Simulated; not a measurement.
The system is TiNi.

```
CELL_PARAMETERS angstrom
2.73580 0.00000 0.00000
0.00000 2.73580 0.00000
0.00000 0.00000 3.58141
ATOMIC_POSITIONS crystal
Ni 0.00000 0.00000 0.00000
Ti 0.50000 0.50000 0.50000
```

The cell comes from a database or a generator and needn't be the stable form of this composition.

Base run:

- Program: an electronic-structure code
- Functional: PBE
- Potentials or basis: built-in PAW
- Cutoff: 420 eV (not typed: the program's choice for these potentials)
- k mesh: 8 × 8 × 6
- Occupations: fermi-dirac, width 0.05 eV
- Spin: collinear spin, ferromagnetic start
- Starting moments: [1.0, 1.0] μB
- Fixed moment: 2 μB

Its results: pressure 5.6 GPa; site moments Ni +0.61; Ti +1.00 μB.

**Question.** After a change of settings the same cell gave: pressure 3.3 GPa; site moments Ni +0.44; Ti +0.79 μB. Which change was it?
A. fixed moment from 2 μB to 0.5 μB; moments at the start from [1.0, 1.0] to [0.25, 0.25]
B. fixed moment from 2 μB to 4 μB; moments at the start from [1.0, 1.0] to [2.0, 2.0]
C. fixed moment from 2 μB to 1.5 μB; moments at the start from [1.0, 1.0] to [0.75, 0.75]
D. fixed moment from 2 μB to 1 μB; moments at the start from [1.0, 1.0] to [0.5, 0.5]

**Answer.** C.

Caveats: the total moment is fixed, so each spin has its own Fermi level; the thresholds are loose for stress.

Time and hardware: 8 timed runs behind this (PBE single point; inputs of 2 atoms) took 2.3 to 6.4 s of wall time each (median 2.9 s), on 2 threads of Arm Neoverse V2. Launch command: `dft run input.yaml --threads 2 --pin off --max-ram 5632MiB --backend cpu --events-out ev --progress --plain --runs-dir out`. The hosts were shared with other jobs. The program was a development build.
